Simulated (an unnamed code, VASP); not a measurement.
**InAs (scan): VASP beside the unnamed code**

```
In As
1.0
     0.00000    3.05423    3.05423
     3.05423    0.00000    3.05423
     3.05423    3.05423    0.00000
In As
1 1
Cartesian
  0.0000 0.0000 0.0000
  1.5271 1.5271 1.5271
```

Alike in both runs: functional r2SCAN; k mesh 10 × 10 × 10; occupations gaussian, width 0.01 eV; no spin polarisation.

The unnamed code relaxed the structure, and its values are those at the end. VASP's run is a single point on that final structure, the one shown.

```csv
,VASP,unnamed code
version,VASP 6.6.1,unnamed code
potentials or method,"VASP PAW PBE potentials, release 64 (In_d, As)","scalar-relativistic, plane waves, PAW"
plane-wave cutoff (eV),520,500
valence electrons in the cell,18,28
```

```csv
,VASP,unnamed code,unnamed code less VASP
gap on the k mesh at the Fermi level (eV),0.08,0.08,+0.002
least direct gap on the mesh (eV),0.08,0.08,+0.002
pressure (GPa),0.0,0.0,0.00
```

The functional is the same, so the differences come from potentials, cutoffs and numerics. The two sets of potentials don't hold the same shells in valence.

Caveats: the PAW data sets were made with another functional, which shifts forces and pressure a little (VASP); spin-orbit coupling is left out, which moves the levels of the heavy elements. r2SCAN opens gaps a little over a GGA but as a rule still falls short of measured ones.

How long it took:

- unnamed code: 66 s of wall time on 1 thread of an Intel Xeon at 2.7 GHz, started by `dft run input.yaml --threads 1 --pin off --max-ram 3072MiB --backend cpu --events-out ev --progress --plain --runs-dir out`.

Each run was timed once on a shared host, so it is rough. The unnamed code's time covers its whole relaxation, of 5 steps. The unnamed code was a development build.
